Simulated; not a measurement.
Input and command of a calculation (plane waves; scalar-relativistic PAW potentials unless the input names others):

```yaml
crystal:
  lattice:
    - [-1.405178501, 1.405178501, 1.9869224005]
    - [1.405178501, -1.405178501, 1.9869224005]
    - [1.405178501, 1.405178501, -1.9869224005]
  atoms:
    - { symbol: W, position: [0.0, 0.0, 0.0], spin: 2.0 }
basis:
  ecutwfc: 420
kpoints:
  mp_grid: { grid: [30, 30, 30] }
hamiltonian:
  xc: pbesol
scf:
  occupations: { method: gaussian, width: 0.15 }
  max_iter: 50
output:
  forces: true
  eigenvalues: true
  stress: true
```

```bash
dft run input.yaml --threads 1 --pin off --max-ram 2560MiB --backend cpu --events-out ev --progress --plain --runs-dir out
```

What will the program do with this input?

The program refuses it, because of a moment without spin polarisation (crystal.atoms[0].spin: not typed → 2.0). Without that key it is accepted.

Abridged log:
```
Error: inconsistent input (magnetization.spin_polarized): false but per-atom `spin:`, `per_species`, `initial_magnetization`, `magnetic_field`, or `spin_locking` is set
```